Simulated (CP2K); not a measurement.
Runs of CP2K 2026.2 on SnS. Symmetry: Fm-3m, No. 225, cubic system. Conventional cell: a = 5.800 Å, b = 5.800 Å, c = 5.800 Å, α = 90.00°, β = 90.00°, γ = 90.00°. Sn (site symmetry m-3m) has 6 S at 2.90 Å as nearest neighbours. S (site symmetry m-3m) has 6 Sn at 2.90 Å as nearest neighbours. Measurements of this composition are mostly on another form, of space group No. 62.

```tsv
task	level	potentials or basis	smearing	EPS_DEFAULT	NGRIDS	points a segment of the path (NPOINTS)	bands added on the path	CUTOFF of the grids	gap on the mesh (eV)	pressure (GPa)
band structure	TB-mBJ	POTENTIAL_UZH Sn GTH-PBE-q4, S GTH-PBE-q6; TZVP-MOLOPT-PBE-GTH basis	fermi-dirac 0.05 eV	1.0E-9	5	8	4	675 Ry	0.42	-
band structure	PBEsol	POTENTIAL_UZH Sn GTH-PBE-q4, S GTH-PBE-q6; TZVP-MOLOPT-PBE-GTH basis	fermi-dirac 0.0259 eV	1.0E-10	5	10	2	450 Ry	-	0.5
band structure	r2SCAN	POTENTIAL_UZH Sn GTH-SCAN-q4, S GTH-SCAN-q6; TZVP-MOLOPT-SCAN-GTH basis	fermi-dirac 0.1 eV	1.0E-9	5	8	4	675 Ry	-	-2.0
single point	PBEsol	POTENTIAL_UZH Sn GTH-PBE-q4, S GTH-PBE-q6; TZVP-MOLOPT-PBE-GTH basis	fermi-dirac 0.05 eV	1.0E-10	5	-	-	450 Ry	(a)	0.5
band structure	LDA	GTH_POTENTIALS Sn GTH-PADE-q4, S GTH-PADE-q6; TZVP-MOLOPT-PBE-GTH basis	fermi-dirac 0.05 eV	1.0E-9	4	10	6	450 Ry	-	-3.2
```

Alike in all rows: no spin polarisation; cell as given; k mesh 8 × 8 × 8.

**Question.** Estimate the missing entries.

**Answer.** (a) 0.67.

Caveats: spin-orbit coupling is left out, which moves the levels of the heavy elements; the basis of atomic orbitals isn't converged, which shifts pressures, moduli and gaps; the potentials were made for another functional, which shifts forces and pressure (some runs); this is a model potential without an energy functional, so only levels have meaning (some runs); the mesh misses the band edges, which the band path finds closer together (some runs).

A k mesh can miss the band edges, and the runs leave out spin-orbit coupling on Sn.

Wall time of the runs with 2 atoms in the input: LDA band structure, 14 s; PBEsol band structure, 18 s; PBEsol single point, 20 s; r2SCAN band structure, 33 s; TB-mBJ band structure, 83 s. They ran on one thread of Arm Neoverse V1. Launch command of the longest: `OMP_NUM_THREADS=1 cp2k.psmp -i sns_bands.inp -o sns_bands.out`. This isn't a like-for-like benchmark. The hosts were shared, so the times are rough.
